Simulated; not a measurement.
An input and the part of its output that reports the observables at the nuclei.

The cell is a Materials Project structure (computed, not necessarily an observed phase), taken as it stands.

```yaml
crystal:
  lattice:
    - [5.6571, -4.457224, 0.0]
    - [5.6571, 4.457224, 0.0]
    - [-2.235039, 0.0, 4.814621]
  atoms:
    - { symbol: La, position: [0.805372, 0.194628, 0.5] }
    - { symbol: La, position: [0.195338, 0.804662, 0.0] }
    - { symbol: Ti, position: [0.34699, 0.182423, 0.799028] }
    - { symbol: Ti, position: [0.817577, 0.65301, 0.200972] }
    - { symbol: Ta, position: [0.653173, 0.81605, 0.700484] }
    - { symbol: Ta, position: [0.18395, 0.346827, 0.299516] }
    - { symbol: O, position: [0.887563, 0.402781, 0.281116] }
    - { symbol: O, position: [0.597219, 0.112437, 0.718884] }
    - { symbol: O, position: [0.11074, 0.60281, 0.219383] }
    - { symbol: O, position: [0.39719, 0.88926, 0.780617] }
    - { symbol: O, position: [0.098581, 0.184397, 0.896236] }
    - { symbol: O, position: [0.815603, 0.901419, 0.103764] }
    - { symbol: O, position: [0.902381, 0.814832, 0.602111] }
    - { symbol: O, position: [0.185168, 0.097619, 0.397889] }
    - { symbol: O, position: [0.440064, 0.277039, 0.205879] }
    - { symbol: O, position: [0.722961, 0.559936, 0.794121] }
    - { symbol: O, position: [0.561601, 0.721471, 0.290082] }
    - { symbol: O, position: [0.278529, 0.438399, 0.709918] }
kpoints:
  mp_grid: { grid: [4, 4, 5] }
scf:
  occupations: { method: fermi_dirac, width: 0.02 }
hamiltonian:
  xc: pbe
  pseudopotentials: { kind: paw }
output:
  forces: true
  stress: true
  populations: true
  efg:
    quadrupole_moments_barn: { La: 0.206, Ti: 0.247, Ta: 3.17, O: -0.02558 }
    contact_densities: true
```

```sh
dft run input.yaml --threads 1 --pin off --max-ram 2560MiB --backend cpu --events-out ev --progress --plain --runs-dir out
```

Of the output, the block on the nuclei alone is shown; the set-up, the SCF iterations, energies, forces and stress are cut. One atom of each set with nearly equal values is shown.

```
--- PAW observables at the nuclei: V_zz in 10²¹ V/m², potentials from the cell's mean, atoms counted from 1 ---
  atom   1  La V_zz =    -5.101967   η = 0.4547   by run symmetry: allowed   C_q = -25.4132 MHz
            electrostatic potential = -9874.844997 V   contact ρ = 2247071.287159 e/Å³
  atom   2  La V_zz =    -8.143254   η = 0.3337   by run symmetry: allowed   C_q = -40.5620 MHz
            electrostatic potential = -9874.917155 V   contact ρ = 2247071.540964 e/Å³
  atom   3  Ti V_zz =    -2.348364   η = 0.4789   by run symmetry: allowed   C_q = -14.0254 MHz
            electrostatic potential = -2528.348103 V   contact ρ = 56791.401392 e/Å³
  atom   5  Ta V_zz =   -11.762469   η = 0.9842   by run symmetry: allowed   C_q = -901.5963 MHz
            electrostatic potential = -14487.038866 V   contact ρ = 8154540.070288 e/Å³
  atom   7  O  V_zz =    +0.972508   η = 0.5786   by run symmetry: allowed   C_q = -0.6015 MHz
            electrostatic potential = -626.097028 V   contact ρ = 2157.677450 e/Å³
  atom   9  O  V_zz =    +1.525190   η = 0.7185   by run symmetry: allowed   C_q = -0.9434 MHz
            electrostatic potential = -626.092400 V   contact ρ = 2157.568071 e/Å³
  atom  11  O  V_zz =    +0.712699   η = 0.7964   by run symmetry: allowed   C_q = -0.4408 MHz
            electrostatic potential = -626.123100 V   contact ρ = 2157.339270 e/Å³
  atom  13  O  V_zz =    -1.018933   η = 0.8163   by run symmetry: allowed   C_q = +0.6302 MHz
            electrostatic potential = -626.104647 V   contact ρ = 2157.404791 e/Å³
  atom  15  O  V_zz =    +1.589182   η = 0.4782   by run symmetry: allowed   C_q = -0.9829 MHz
            electrostatic potential = -625.944625 V   contact ρ = 2157.727934 e/Å³
  atom  17  O  V_zz =    +1.727146   η = 0.2828   by run symmetry: allowed   C_q = -1.0683 MHz
            electrostatic potential = -625.956294 V   contact ρ = 2157.750293 e/Å³
```

Without spin–orbit coupling the gradients at and beside Ta can be off by some per cent, at some sites by more. With these PAW files V_zz is typically within 2 to 3 % of all-electron values, but misses above 10 % occur on Ta.

Cost: a run of the calculation behind this (18 atoms in its input) needed 84 s of wall time on one thread of Intel Xeon Platinum 8259CL (Skylake/Cascade Lake). The host was shared, and the program was a development build.
